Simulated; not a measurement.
## TlCl: zone-centre modes at 3 GPa

All numbers below come from DFT PBE+D3(BJ), scalar-relativistic, plane waves, PAW. Cutoff 420 eV, 8×8×8 k-points (Γ-centred), fixed occupations. No spin polarisation. Phonons by linear response, acoustic sum rule imposed.

The cell, relaxed at 3 GPa:
```
Tl Cl
1.0
     0.00000    3.10007    3.10007
     3.10007    0.00000    3.10007
     3.10007    3.10007    0.00000
Tl Cl
1 1
Direct
  0.00000 0.00000 0.00000
  0.50000 0.50000 0.50000
```

Spin–orbit coupling is left out, which matters for heavy elements.

Optical modes at Γ (transverse, no macroscopic field); i marks an imaginary frequency:
```json
{"frequency (meV)": "13.2", "degeneracy": "3", "IR intensity of the level ((D/Å)²/amu)": "8.42"}
```

All 3 optical modes at Γ are real: no displacement of atoms at fixed cell lowers the energy to second order. Strains and modes at other wave vectors aren't tested by this run.

```
Electronic dielectric constant ε∞ (principal values) : 4.87
Static dielectric constant ε0 (principal values)     : 13.7
Refractive index √ε∞, mean                           : 2.21
Kohn–Sham gap on the mesh                            : 1.97 eV
```

Born effective charges (e):
| atom | Z*xx | Z*yy | Z*zz | mean |
| --- | --- | --- | --- | --- |
| Tl (atom 1) | 1.92 | 1.92 | 1.92 | 1.92 |
| Cl (atom 2) | -1.92 | -1.92 | -1.92 | -1.92 |

This rock-salt form isn't the usual stable structure of the compound at low pressure.

Cost: the PBE+D3(BJ) phonon run behind this took 30 s (wall time) on one thread (processor not recorded). The program was a development build.
